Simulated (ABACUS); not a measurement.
Runs of ABACUS 3.10.1 on ZrH2. Symmetry: Fm-3m, No. 225, cubic system. The conventional cell has a = 4.818 Å, b = 4.818 Å, c = 4.818 Å, α = 90.00°, β = 90.00°, γ = 90.00°. Around Zr (site symmetry m-3m) lie 8 H at 2.09 Å. H (site symmetry -43m) is surrounded by 4 Zr at 2.09 Å. The cell is a database's computed one.

| task | potentials or basis | cell | gap on the mesh (eV) | pressure (GPa) | V0 of scaled cells (Å³/atom) | B0 (GPa) |
| --- | --- | --- | --- | --- | --- | --- |
| single point | PseudoDojo NC SR 0.4.1 PBE standard, DZP LCAO (the cutoffs set its grid) | as given | none | -0.4 | - | - |
| single point | PseudoDojo NC SR 0.4.1 PBE standard, TZDP LCAO (the cutoffs set its grid) | as given | none | -0.7 | - | - |
| single point | PseudoDojo NC SR 0.4.1 PBE standard, DZP LCAO (the cutoffs set its grid) | atoms moved at random, drawn with an rms of 0.05 Å | none | -0.3 | - | - |
| equation of state | PseudoDojo NC SR 0.4.1 PBE standard, DZP LCAO (the cutoffs set its grid) | as given | - | - | 9.29 | 131 |
| equation of state | PseudoDojo NC SR 0.4.1 PBE standard, TZDP LCAO (the cutoffs set its grid) | as given | - | - | (a) | (b) |

Alike in all rows: level PBE; no spin polarisation; k mesh 10 × 10 × 10; cutoff (eV) 1361; smearing fermi-dirac 0.05 eV.

Problem. Fill in the values left out.

Solution. (a) 9.27; (b) 132.

Caveats: the atomic orbitals were generated for these runs and aren't a published set; the basis of atomic orbitals isn't converged, which shifts pressures, moduli and gaps.

A k mesh can miss the band edges, and the runs leave out spin-orbit coupling on Zr.

A gap of «none» marks a metal or a gap under the smearing width.

Wall time of the runs with 3 atoms in the input: PBE single point (3 runs), 7.3 to 13 s each; PBE equation of state (2 runs), 51 to 82 s each. They ran on 4 MPI ranks of AMD EPYC 7B13 (Zen 3). Launch command: `OMP_NUM_THREADS=1 mpirun -np 4 abacus > log`. Each time covers all that its run computed. The hosts were shared with other jobs, which can slow a run.
